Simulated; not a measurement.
**Bi2Rh: from the start to rest**

The start is Bi2Rh, a database entry, slightly rescaled. Where does it settle when we relax cell and atoms at 5 GPa, and what is it like there?

Method: DFT, r2SCAN, no spin polarisation, plane waves, PAW.

Cell: a = 6.820 Å, b = 7.110 Å, c = 7.147 Å, α = 104.76°, β = 100.73°, γ = 105.79°. Nearest neighbours (Å) of the first eight atoms: Bi1: 4 Rh at 2.82 to 2.87; Bi2: 4 Rh at 2.82 to 2.87; Bi3: 4 Rh at 2.81 to 2.91; Bi4: 4 Rh at 2.81 to 2.91; Bi5: 3 Rh at 2.86 to 2.89; Bi6: 3 Rh at 2.86 to 2.89; Bi7: 3 Rh at 2.74 to 2.86; Bi8: 3 Rh at 2.74 to 2.86.

As a file:

```xyz
12
Lattice="6.8197 0.0000 0.0000 -1.9347 6.8417 0.0000 -1.3307 -2.2687 6.6459" Properties=species:S:1:pos:R:3 pbc="T T T"
Bi    0.3440    4.6912    0.0521
Bi    3.2103   -0.1181    6.5938
Bi   -0.0054   -1.0272    6.3311
Bi    3.5597    5.6002    0.3148
Bi    1.1190   -0.6657    3.2164
Bi    2.4353    5.2387    3.4295
Bi    0.0795    2.6861    3.0689
Bi    3.4748    1.8870    3.5770
Rh    0.3243    4.4112    5.1936
Rh    3.2300    0.1619    1.4523
Rh    1.1816    1.3803    5.2138
Rh    2.3727    3.1927    1.4321
```

It starts from an earlier solution of the starting cell (checkpoint.read).

The structure above is the start of the run; the results belong to its end.

| quantity | value |
| --- | --- |
| moves | 5 |
| largest move | 0.03 Å (Bi5) |
| space group (0.01 Å), before / after | P-1 / P-1 |
| cell | a = 6.622 Å, b = 6.958 Å, c = 6.978 Å, α = 104.82°, β = 100.65°, γ = 105.84° |
| volume | 23.97 Å³/atom (-7.2 %) |
| pressure at the end | 4.99 GPa |
| character | metal |
| density of states, mean within 0.25 eV of the Fermi level | 1.8 per eV per cell |

The volume shrank by 7.2 %, and the largest move of an atom is 0.03 Å apart from the change of the cell. Bands cross the Fermi level: a metal; within 0.25 eV of the Fermi level the density of states averages 1.8 per eV per cell, mostly Bi p (58 %) and Rh d (32 %), but it varies sharply: 0.6 at the Fermi level itself, on this mesh.

Caveats: the k mesh is coarse for a cell without a gap.

Which input would start the first run of this session?

A: The one that was run. It is one of several that fit.

input.yaml

```yaml
crystal:
  lattice:
    - [6.81973016, 0.0, 0.0]
    - [-1.9347179, 6.84170743, 0.0]
    - [-1.33071211, -2.26866521, 6.6458943]
  atoms:
    - { symbol: Bi, position: [0.24723, 0.68827, 0.00784] }
    - { symbol: Bi, position: [0.75277, 0.31173, 0.99216] }
    - { symbol: Bi, position: [0.23212, 0.16575, 0.95263] }
    - { symbol: Bi, position: [0.76788, 0.83425, 0.04737] }
    - { symbol: Bi, position: [0.27644, 0.06318, 0.48397] }
    - { symbol: Bi, position: [0.72356, 0.93682, 0.51603] }
    - { symbol: Bi, position: [0.25658, 0.54572, 0.46177] }
    - { symbol: Bi, position: [0.74342, 0.45428, 0.53823] }
    - { symbol: Rh, position: [0.45646, 0.90388, 0.78148] }
    - { symbol: Rh, position: [0.54354, 0.09612, 0.21852] }
    - { symbol: Rh, position: [0.45738, 0.46189, 0.78452] }
    - { symbol: Rh, position: [0.54262, 0.53811, 0.21548] }
kpoints:
  mp_grid: { grid: [3, 3, 3], shift: [0.5, 0.5, 0.0] }
magnetization:
  spin_polarized: false
scf:
  occupations: { method: fermi_dirac }
  lower_state_search: "off"
hamiltonian:
  pseudopotentials: { kind: paw }
  xc: r2scan
basis:
  ecutwfc: 500
  fft_grid_basis: typed
relax:
  max_steps: 40
  cell: { p_target: 5.0 }
output:
  forces: true
  stress: true
  eigenvalues: true
  populations: true
  elf: true
  write_potential: true
  volumetric_format: npy
  dos:
    e_range: [-12, 8]
    de: 0.05
    projected: { site_lists: { Bi: [Bi], Rh: [Rh] } }
  bader: false
checkpoint:
  read: saved_state
```

Started as:

```bash
$ dft run input.yaml --threads 2 --pin off --max-ram 2560MiB --backend cpu --events-out ev --progress --plain --runs-dir out
```

Time and hardware: the run behind this (12 atoms in its input) took 3.9 min on 2 threads of Intel Xeon at 2.6 GHz (Ice Lake), with a peak memory of 1.6 GiB. The host was shared, so the time is rough. The program was a development build.
